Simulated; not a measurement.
The system is MnRh.

```xyz
2
Lattice="2.7789 0.0000 0.0000 0.0000 2.7789 0.0000 0.0000 0.0000 3.5600" Properties=species:S:1:pos:R:3 pbc="T T T"
Rh    1.3895    1.3895    1.7800
Mn    0.0000    0.0000    0.0000
```

Base run:

* Program: an electronic-structure code
* Functional: LDA
* Potentials or basis: all-electron LAPW, scalar-relativistic
* Cutoff: 273 eV (chosen from the basis error)
* Basis error allowed: 0.001 eV/atom
* k mesh: 7 × 7 × 6
* Occupations: fermi-dirac, width 0.05 eV
* Spin: collinear spin, ferromagnetic start
* Starting moments: [0.6, 4.0] μB

Its results: pressure -17.6 GPa; net moment 3.04 μB per cell; site moments Rh +0.02; Mn +2.99 μB.

After a change of settings the same cell gave: pressure 5.4 GPa; net moment 3.41 μB per cell; site moments Rh +0.07; Mn +3.33 μB. Which change was it?
A. functional from LDA to PBEsol
B. functional from LDA to revPBE
C. functional from LDA to RPBE
D. functional from LDA to BLYP

C.

RPBE binds less tightly than LDA, so the same cell stands under more pressure.

Caveats: the k mesh is thin for a metal, which can move the energy by tens of meV per atom.

Runs at the PBE level aren't shown here.

Wall-clock times with 2 atoms in the input: revPBE band structure, 44 s; RPBE band structure, 44 s; BLYP band structure, 50 s; PBEsol band structure, 58 s; LDA band structure, 98 s. They ran on 2 threads of AMD EPYC (Zen 3). This isn't a like-for-like benchmark. The hosts were shared with other jobs. The program was a development build.
